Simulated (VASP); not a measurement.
# MoSe2 (P6_3/mmc) in VASP: a series of runs

One crystal, MoSe2, is run at these levels: RPBE+D4, revPBE+D3, revPBE+D3(BJ), revPBE+D4, PBE; tasks: relaxation of cell and atoms, single point.

Everything below comes from runs of VASP 6.6.1. Logs are shortened: lines on timing, memory, paths and dates and some standing lists are left out, and cuts for length are marked.

### Step 1. The structure

Symmetry: P6_3/mmc, No. 194, hexagonal system. The conventional cell has a = 3.288 Å, b = 3.288 Å, c = 12.900 Å, α = 90.00°, β = 90.00°, γ = 120.00°. Mo (site symmetry -6m2) is surrounded by 6 Se at 2.49 Å. Se (site symmetry 3m) has 3 Mo at 2.49 Å as nearest neighbours.

### Step 2. Relaxation of cell and atoms, RPBE+D4

Input file INCAR:

```
SYSTEM = MoSe2
PREC = Accurate ; ENCUT = 600
EDIFF = 1E-7 ; ISMEAR = -1
SIGMA = 0.05 ; LREAL = .False.
LASPH = .True. ; NELM = 100
ALGO = Fast ; ISIF = 3
LWAVE = .False. ; LCHARG = .False.
GGA = RP ; IVDW = 13
IBRION = 2 ; NSW = 60
EDIFFG = -0.01
```

Input file KPOINTS:

```
regular mesh
0
Gamma
  9 9 2
  0 0 0
```

Input file POSCAR:

```
MoSe2
1.0
    3.2880000000      0.0000000000      0.0000000000
   -1.6440000000      2.8474915276      0.0000000000
    0.0000000000      0.0000000000     12.9000000000
Mo Se
2 4
Direct
    0.6666666667      0.3333333333      0.7500000000
    0.3333333333      0.6666666667      0.2500000000
    0.6666666667      0.3333333333      0.3750000000
    0.3333333333      0.6666666667      0.8750000000
    0.6666666667      0.3333333333      0.1250000000
    0.3333333333      0.6666666667      0.6250000000
```

Potentials or basis: VASP PAW PBE potentials, release 64 (Mo_sv, Se).

Started as:

```bash
$ cat potpaw_PBE.64/Mo_sv/POTCAR potpaw_PBE.64/Se/POTCAR > POTCAR
$ mpirun -np 1 vasp_std > vasp.out
```

OUTCAR:

```text
SYSTEM = MoSe2
   PREC = Accurate
   ENCUT = 600
   EDIFF = 1E-7
   ISMEAR = -1
   LREAL = .False.
   LASPH = .True.
   NELM = 100
   ISIF = 3
   GGA = RP
   IVDW = 13
   IBRION = 2
   NSW = 60
   EDIFFG = -0.01

 ion  position               nearest neighbor table
   1  0.667  0.333  0.750-   4 2.49   6 2.49   4 2.49   6 2.49   4 2.49   6 2.49
   2  0.333  0.667  0.250-   3 2.49   5 2.49   3 2.49   5 2.49   3 2.49   5 2.49
   3  0.667  0.333  0.375-   2 2.49   2 2.49   2 2.49
   4  0.333  0.667  0.875-   1 2.49   1 2.49   1 2.49
   5  0.667  0.333  0.125-   2 2.49   2 2.49   2 2.49
   6  0.333  0.667  0.625-   1 2.49   1 2.49   1 2.49

  LATTYP: Found a hexagonal cell.
 ALAT       =     3.2880000000
 C/A-ratio  =     3.9233576642

  Lattice vectors:

 A1 = (   3.2880000000,   0.0000000000,   0.0000000000)
 A2 = (  -1.6440000000,   2.8474915276,   0.0000000000)
 A3 = (   0.0000000000,   0.0000000000,  12.9000000000)

Analysis of symmetry for initial positions (statically):
=====================================================================
 Subroutine PRICEL returns:
 Original cell was already a primitive cell.

 Routine SETGRP: Setting up the symmetry group for a
 hexagonal supercell.

 Subroutine GETGRP returns: Found 24 space group operations
 (whereof 12 operations were pure point group operations)
 out of a pool of 24 trial point group operations.

The static configuration has the point symmetry D_3d.
 The point group associated with its full space group is D_6h.

Analysis of symmetry for dynamics (positions and initial velocities):
=====================================================================
 Subroutine PRICEL returns:
 Original cell was already a primitive cell.

 Routine SETGRP: Setting up the symmetry group for a
 hexagonal supercell.

 Subroutine GETGRP returns: Found 24 space group operations
 (whereof 12 operations were pure point group operations)
 out of a pool of 24 trial point group operations.

The dynamic configuration has the point symmetry D_3d.
 The point group associated with its full space group is D_6h.

 Subroutine INISYM returns: Found 24 space group operations
 (whereof 12 operations are pure point group operations),
 and found     1 'primitive' translations

----------------------------------------------------------------------------------------

                                     Primitive cell

  volume of cell :     120.7769

  direct lattice vectors                    reciprocal lattice vectors
     3.288000000  0.000000000  0.000000000     0.304136253  0.175593148  0.000000000
    -1.644000000  2.847491528  0.000000000     0.000000000  0.351186295  0.000000000
     0.000000000  0.000000000 12.900000000     0.000000000  0.000000000  0.077519380

  length of vectors
     3.288000000  3.288000000 12.900000000     0.351186295  0.351186295  0.077519380

  position of ions in fractional coordinates (direct lattice)
     0.666666667  0.333333333  0.750000000
     0.333333333  0.666666667  0.250000000
     0.666666667  0.333333333  0.375000000
     0.333333333  0.666666667  0.875000000
     0.666666667  0.333333333  0.125000000
     0.333333333  0.666666667  0.625000000

  ion indices of the primitive-cell ions
   primitive index   ion index
                 1           1
                 2           2
                 3           3
                 4           4
                 5           5
                 6           6

----------------------------------------------------------------------------------------

 KPOINTS: regular mesh

Automatic generation of k-mesh.
 Grid dimensions read from file:
 generate k-points for:    9    9    2

 Generating k-lattice:

  Cartesian coordinates                     Fractional coordinates (reciprocal lattice)
     0.033792917  0.019510350  0.000000000     0.111111111  0.000000000  0.000000000
     0.000000000  0.039020699  0.000000000     0.000000000  0.111111111  0.000000000
     0.000000000  0.000000000  0.038759690     0.000000000  0.000000000  0.500000000

  Length of vectors
     0.039020699  0.039020699  0.038759690

  Shift w.r.t. Gamma in fractional coordinates (k-lattice)
     0.000000000  0.000000000  0.000000000

 Subroutine IBZKPT returns following result:
 ===========================================

 Found     24 irreducible k-points:

 Following reciprocal coordinates:
            Coordinates               Weight
  0.000000  0.000000  0.000000      1.000000
  0.111111  0.000000  0.000000      6.000000
  0.222222 -0.000000  0.000000      6.000000
  0.333333  0.000000  0.000000      6.000000
  0.444444 -0.000000  0.000000      6.000000
  0.111111  0.111111  0.000000      6.000000
[... 16 lines left out ...]
  0.333333  0.222222  0.500000     12.000000
  0.333333  0.333333  0.500000      2.000000
   k-points           NKPTS =     24   k-points in BZ     NKDIM =     24   number of bands    NBANDS=     31
   number of dos      NEDOS =    301   number of ions     NIONS =      6
   total plane-waves  NPLWV =  84672
   dimension x,y,z NGX =    28 NGY =   28 NGZ =  108
   dimension x,y,z NGXF=    56 NGYF=   56 NGZF=  216
   ions per type =               2   4
   NGX,Y,Z   is equivalent  to a cutoff of  14.16, 14.16, 13.92 a.u.
   NGXF,Y,Z  is equivalent  to a cutoff of  28.31, 28.31, 27.84 a.u.
 SYSTEM =  MoSe2
   PREC   = accura    normal or accurate (medium, high low for compatibility)
   ISTART =      0    job   : 0-new  1-cont  2-samecut
   ICHARG =      2    charge: 1-file 2-atom 10-const
   ISPIN  =      1    spin polarized calculation?
   LNONCOLLINEAR =      F non collinear calculations
   LSORBIT =      F    spin-orbit coupling
   LASPH  =      T    aspherical Exc in radial PAW
   ENCUT  =  600.0 eV  44.10 Ry    6.64 a.u.   6.57  6.57 25.76*2*pi/ulx,y,z
   NELM   =    100;   NELMIN=  2; NELMDL= -5     # of ELM steps
   EDIFF  = 0.1E-06   stopping-criterion for ELM
   LREAL  =      F    real-space projection
   EDIFFG = -.1E-01   stopping-criterion for IOM
   NSW    =     60    number of steps for IOM
   IBRION =      2    ionic relax: 0-MD 1-quasi-New 2-CG
   NFREE  =      1    steps in history (QN), initial steepest desc. (CG)
   ISIF   =      3    stress and relaxation
   ISYM   =      2    0-nonsym 1-usesym 2-fastsym
   POTIM  = 0.5000    time-step for ionic-motion
   TEBEG  =    0.0;   TEEND  =   0.0 temperature during run
   PSTRESS=    0.0 pullay stress
   NELECT =      52.0000    total number of electrons
   NUPDOWN=      -1.0000    fix difference up-down
   EMIN   =  10.00;   EMAX   =-10.00  energy-range for DOS
   EFERMI =   0.00;   METHOD = LEGACY
   ISMEAR =    -1;   SIGMA  =   0.05  broadening in eV -4-tet -1-fermi 0-gaus
   EFERMI_NEDOS =   21; number of points for ismear=-14 and -15
   IALGO  =     68    algorithm
   IMIX   =      4    mixing-type and parameters
     AMIX     =   0.40;   BMIX     =  1.00
     AMIX_MAG =   1.60;   BMIX_MAG =  1.00
  volume/ion in A,a.u.               =      20.13       135.84
  Fermi-wavevector in a.u.,A,eV,Ry     =   1.236179  2.336039 20.791580  1.528138
  Thomas-Fermi vector in A             =   2.370798
   LORBIT       =      0    0 simple, 1 ext, 2 COOP (PROOUT), +10 PAW based schemes
   GGA     = RP    functional components
   LHFCALC =     F    Hartree Fock is set to
   AEXX    =    0.0000 exact exchange contribution
   IVDW    =    13    specifies the selected vdW correction
   LEPSILON=     F    determine dielectric tensor
   LRPA    =     F    only Hartree local field effects (RPA)
 conjugate gradient relaxation of ions
 non-spin polarized calculation
 RMM-DIIS sequential band-by-band and
  energy-cutoff  :      600.00
  volume of cell :      120.78
 maximum number of plane-waves:      4085
 NGX is ok and might be reduce to    28
   NGX = 13   NGY = 13   NGZ = 51

--------------------------------------- Ionic step        1  -------------------------------------------

 number of electron      52.0000000 magnetization

 Free energy of the ion-electron system (eV)
  ---------------------------------------------------
  ext. energy  EPLUGINS =         0.00000000
  ---------------------------------------------------
  free energy    TOTEN  =       -37.02257776 eV

  energy without entropy =      -37.02257239  energy(sigma->0) =      -37.02257507

------------------------ aborting loop because EDIFF is reached ----------------------------------------

  DFT-D4 for vdW energy calculation

  Edisp (eV):   -5.60707

  FORCE on cell =-STRESS in cart. coord.  units (eV):
  Direction    XX          YY          ZZ          XY          YZ          ZX
  --------------------------------------------------------------------------------------
  -------------------------------------------------------------------------------------
  Total       1.03717     1.03717     5.61574     0.00000     0.00000     0.00000
  in kB      13.75873    13.75873    74.49615     0.00000     0.00000     0.00000
  external pressure =       34.00 kB  Pullay stress =        0.00 kB
[... 109 lines left out ...]
  FREE ENERGIE OF THE ION-ELECTRON SYSTEM (eV)
  ---------------------------------------------------
  free  energy   TOTEN  =       -42.7336240030 eV

  energy  without entropy=      -42.7336220521  energy(sigma->0) =      -42.73362303

[... ionic steps 4 to 13 ...]

--------------------------------------- Ionic step       14  -------------------------------------------

 number of electron      52.0000000 magnetization

------------------------ aborting loop because EDIFF is reached ----------------------------------------

  DFT-D4 for vdW energy calculation

  Edisp (eV):   -5.84898
[... 77 lines left out ...]
  energy  without entropy=      -42.8278884965  energy(sigma->0) =      -42.82789717

--------------------------------------- Ionic step       16  -------------------------------------------

 number of electron      52.0000000 magnetization

 Free energy of the ion-electron system (eV)
  ---------------------------------------------------
  ext. energy  EPLUGINS =         0.00000000
  ---------------------------------------------------
  free energy    TOTEN  =       -36.96406184 eV

  energy without entropy =      -36.96404435  energy(sigma->0) =      -36.96405309

 E-fermi :   7.5019     XC(G=0): -10.8948

 val. band max:        7.1722088816   @ k =   0.0000   0.0000   0.0000
 cond. band min:       7.9614709691   @ k =   0.2222   0.1111   0.0000
 fundamental gap:      0.7892620875
 Fermi energy:         7.5018736603

 k-point     1 :       0.0000    0.0000    0.0000
  band No.  band energies     occupation
      1     -54.0632      2.00000
      2     -54.0632      2.00000
      3     -28.2421      2.00000
      4     -28.2420      2.00000
      5     -28.0310      2.00000
      6     -28.0310      2.00000
[... 842 lines left out ...]
  FREE ENERGIE OF THE ION-ELECTRON SYSTEM (eV)
  ---------------------------------------------------
  free  energy   TOTEN  =       -42.8281675274 eV

  energy  without entropy=      -42.8281500404  energy(sigma->0) =      -42.82815878

 reached required accuracy - stopping structural energy minimisation
```

Wall time 16 min (1 thread of AMD EPYC 9R45 (Zen 5), shared host); peak memory 0.32 GiB.

What came out:

```
Free energy                            : -42.8282 eV
Relaxed volume                         : 19.22 Å³/atom
Relaxed cell                           : a = 3.261 Å, b = 3.261 Å, c = 12.526 Å, α = 90.00°, β = 90.00°, γ = 120.00°
Space group after relaxing (to 0.05 Å) : P6_3/mmc (No. 194)
Energy gained by relaxing              : 33.1 meV/atom
Ionic steps                            : 16
Pressure after relaxing                : 0.0 GPa
Largest force after relaxing           : 0.004 eV/Å
Band gap on the k mesh                 : 0.79 eV, indirect (least direct gap 1.49 eV)
Dispersion energy per atom             : -0.977 eV
```

Forces on the atoms (eV/Å):
```
Mo   0.000  0.000  0.000
Mo   0.000  0.000  0.000
Se   0.000  0.000 -0.004
Se   0.000  0.000 -0.004
Se   0.000  0.000  0.004
Se   0.000  0.000  0.004
```

The path:
```csv
step,energy change (eV),largest force (eV/Å),pressure (GPa),volume (Å³)
1,0.0000,1.1912,3.40,120.78
2,0.1360,0.9804,-3.98,128.34
3,-0.1040,0.2563,-1.59,123.46
4,-0.1041,0.2259,-1.75,123.55
5,-0.1364,0.1690,-0.40,120.84
6,-0.1377,0.1587,-0.12,120.33
7,-0.1513,0.1706,0.02,119.52
8,-0.1822,0.2031,0.55,117.10
9,-0.1703,0.2235,2.36,112.23
10,-0.1904,0.2479,1.20,115.39
11,-0.1974,0.0770,0.19,115.57
12,-0.1979,0.0388,-0.04,115.61
13,-0.1978,0.0370,-0.48,115.69
14,-0.1980,0.0164,-0.17,115.63
15,-0.1983,0.0100,-0.13,115.54
16,-0.1985,0.0044,-0.05,115.33
```

Final structure:
```yaml
crystal:
  lattice:
    - [3.26061, 0.00000, 0.00000]
    - [-1.63031, 2.82377, 0.00000]
    - [0.00000, 0.00000, 12.52611]
  atoms:
    - { symbol: Mo, position: [0.66667, 0.33333, 0.75000] }
    - { symbol: Mo, position: [0.33333, 0.66667, 0.25000] }
    - { symbol: Se, position: [0.66667, 0.33333, 0.38421] }
    - { symbol: Se, position: [0.33333, 0.66667, 0.88421] }
    - { symbol: Se, position: [0.66667, 0.33333, 0.11579] }
    - { symbol: Se, position: [0.33333, 0.66667, 0.61579] }
```

Caveat: the PAW data sets were made with another functional, which shifts forces and pressure a little; an odd mesh through Γ misses points on the zone boundary, where band edges often lie.

### Step 3. Relaxation of cell and atoms, revPBE+D3

Input file INCAR:

```
ALGO = Fast
EDIFF = 1E-6
EDIFFG = -0.01
ENCUT = 600
GGA = RE
IBRION = 2
ISIF = 3
ISMEAR = -1
IVDW = 11
LASPH = T
LCHARG = F
LREAL = F
LWAVE = F
NELM = 80
NSW = 40
PREC = Accurate
SIGMA = 0.05
```

Input file KPOINTS:

```
k-points
0
Gamma
  9 9 2
```

POSCAR is that of step 2.

Potentials or basis: VASP PAW PBE potentials, release 64 (Mo_sv, Se).

Started as:

```bash
$ cat potpaw_PBE.64/Mo_sv/POTCAR potpaw_PBE.64/Se/POTCAR > POTCAR
$ mpirun -np 1 vasp_std > vasp.out
```

Wall time 13 min (1 thread of AMD EPYC 9R45 (Zen 5), shared host); peak memory 0.32 GiB.

It converged, with:

```yaml
Free_energy: -40.7884 eV
Relaxed_volume: 20.52 Å³/atom
Relaxed_cell: a = 3.303 Å, b = 3.303 Å, c = 13.031 Å, α = 90.00°, β = 90.00°, γ = 120.00°
Space_group_after_relaxing_to_0.05_Å: P6_3/mmc (No. 194)
Energy_gained_by_relaxing: 22.8 meV/atom
Ionic_steps: 17
Pressure_after_relaxing: 0.0 GPa
Band_gap_on_the_k_mesh: 0.98 eV, indirect (least direct gap 1.41 eV)
Dispersion_energy_per_atom: -0.521 eV
```

The path:
```csv
step,energy change (eV),largest force (eV/Å),pressure (GPa),volume (Å³)
1,0.0000,1.1253,5.94,120.78
2,0.3069,1.4891,-9.54,134.26
3,-0.1316,0.0498,-0.61,125.28
4,-0.1318,0.0848,-0.40,125.11
5,-0.1318,0.1023,-0.31,125.02
6,-0.1350,0.0620,-0.02,124.34
7,-0.1352,0.0490,0.05,124.13
8,-0.1356,0.0072,-0.17,124.19
9,-0.1356,0.0066,-0.26,124.21
10,-0.1358,0.0078,-0.26,124.15
11,-0.1362,0.0093,-0.21,123.96
12,-0.1368,0.0143,-0.18,123.59
13,-0.1368,0.0226,-0.08,122.85
14,-0.1370,0.0172,-0.14,123.27
15,-0.1370,0.0184,-0.15,123.20
16,-0.1371,0.0130,0.08,123.06
17,-0.1371,0.0014,0.01,123.11
```

Final structure:
```cif
data_structure
_symmetry_space_group_name_H-M 'P 1'
_symmetry_Int_Tables_number 1
_cell_length_a 3.3029
_cell_length_b 3.3029
_cell_length_c 13.0310
_cell_angle_alpha 90.000
_cell_angle_beta 90.000
_cell_angle_gamma 120.000
_cell_volume 123.11
loop_
_atom_site_label
_atom_site_type_symbol
_atom_site_fract_x
_atom_site_fract_y
_atom_site_fract_z
_atom_site_occupancy
Mo1 Mo 0.66667 0.33333 0.75000 1
Mo2 Mo 0.33333 0.66667 0.25000 1
Se1 Se 0.66667 0.33333 0.37812 1
Se2 Se 0.33333 0.66667 0.87812 1
Se3 Se 0.66667 0.33333 0.12188 1
Se4 Se 0.33333 0.66667 0.62188 1
```

Levels at points of the mesh, in eV from the valence-band top:
```csv
k point,band 24,band 25,band 26,band 27,band 28,band 29
"(0.00, 0.00, 0.00)",-1.02,-0.82,0.00,2.47,2.47,2.54
"(0.00, 0.00, 0.50)",-1.50,-0.18,-0.18,2.49,2.49,2.49
```

Caveat: the PAW data sets were made with another functional, which shifts forces and pressure a little; an odd mesh through Γ misses points on the zone boundary, where band edges often lie.

[end of part 1 of 2]
